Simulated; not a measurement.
## CuCl2: the effect of functional

The system is CuCl2.

```
Cu Cl
1.0
     4.55059    0.00000    0.00000
     0.00000    4.55059    0.00000
     0.00000    0.00000    4.34631
Cu Cl
1 2
Direct
  0.00000 0.00000 0.00000
  0.00000 0.50000 0.00000
  0.50000 0.00000 0.00000
```

Measurements of this composition are mostly on another form, of space group No. 12.

The cell isn't the ideal one: volume scaled by 1.02.

Alike in all runs:

```yaml
Program: an electronic-structure code
Task: single point
Potentials_or_basis: built-in PAW
k_mesh: 6 × 6 × 6
Occupations: fermi-dirac, width 0.05 eV
Spin: no spin polarisation
```

```csv
functional,cutoff,pressure (GPa)
LDA,420 eV (not typed: the program's choice for these potentials),?
PBEsol,420 eV (not typed: the program's choice for these potentials),-2.2
r2SCAN,500 eV (not typed: the program's choice for these potentials),-1.5
```

**Question.** What does the run with functional LDA give?

**Answer.** Pressure -3.9 GPa.

Caveats: an odd number of electrons without spin polarisation forces a metal; a magnetic or distorted state may lie lower; the run has no spin polarisation; the PAW data sets come from PBE, with cores solved anew for the run's functional, which leaves a small shift of forces and pressure; this functional lacks dispersion, which binds the layers, so the pressure and a relaxed spacing across them are unreliable (some runs).

Wall-clock times with 3 atoms in the input: PBEsol single point, 3.5 s; LDA single point, 3.9 s; r2SCAN single point, 11 s. They ran on one thread of Intel Xeon at 2.3 GHz. Launch command: `dft run input.yaml --threads 1 --pin off --max-ram 3584MiB --backend cpu --events-out ev --progress --plain --runs-dir out`. The times give a sense of scale, and aren't a controlled comparison. The hosts were shared, and the program was a development build.
